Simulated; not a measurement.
Ti2AlC:

```
Ti Al C
1.0
     3.05745    0.00000    0.00000
    -1.52872    2.64783    0.00000
     0.00000    0.00000   13.68598
Ti Al C
4 2 2
Direct
  0.33333 0.66667 0.41599
  0.66667 0.33333 0.91599
  0.66667 0.33333 0.58401
  0.33333 0.66667 0.08401
  0.66667 0.33333 0.25000
  0.33333 0.66667 0.75000
  0.00000 0.00000 0.50000
  0.00000 0.00000 0.00000
```

The cell comes from a database or a generator and needn't be the stable form of this composition.

* Program: an electronic-structure code
* Task: relaxation of cell and atoms
* Functional: RPBE
* Potentials or basis: built-in PAW
* Cutoff: 420 eV (not typed: the program's choice for these potentials)
* k mesh: 10 × 10 × 2
* Occupations: fermi-dirac, width 0.05 eV
* Spin: no spin polarisation

At the start: volume 13.85 Å³/atom.

**Question.** Where does the relaxation end?

**Answer.** It ends after 6 steps and the volume is 14.27 Å³/atom (+3.0 %); space group P6_3/mmc (No. 194, to 0.05 Å).

The path:
```tsv
step	energy change (eV)	largest force (eV/Å)	volume (Å³)
1	0.0000	0.0175	110.80
2	-0.0145	0.3153	116.19
3	-0.0399	0.0439	114.20
4	-0.0403	0.0105	114.12
5	-0.0403	0.0001	114.16
6	-0.0429	0.0001	114.16
```

Final structure:
```xyz
8
Lattice="3.0855 0.0000 0.0000 -1.5427 2.6721 0.0000 0.0000 0.0000 13.8469" Properties=species:S:1:pos:R:3 pbc="T T T"
Ti    0.0000    1.7814    5.7726
Ti    1.5427    0.8907   12.6960
Ti    1.5427    0.8907    8.0743
Ti    0.0000    1.7814    1.1509
Al    1.5427    0.8907    3.4617
Al    0.0000    1.7814   10.3852
C     0.0000    0.0000    6.9234
C     0.0000    0.0000    0.0000
```

Caveat: the plane-wave basis is chosen anew once the cell has moved, so the energies of steps on either side of that aren't comparable; the PAW data sets come from PBE, with cores solved anew for the run's functional, which leaves a small shift of forces and pressure.

The RPBE cell relaxation behind this (8 atoms in its input) took 11 s of wall time on 4 threads of Arm Neoverse V2, with a peak memory of 0.52 GiB. The command was `dft run input.yaml --threads 4 --pin off --max-ram 11264MiB --backend cpu --events-out ev --progress --plain --runs-dir out`. The host was shared with other jobs. The program was a development build.
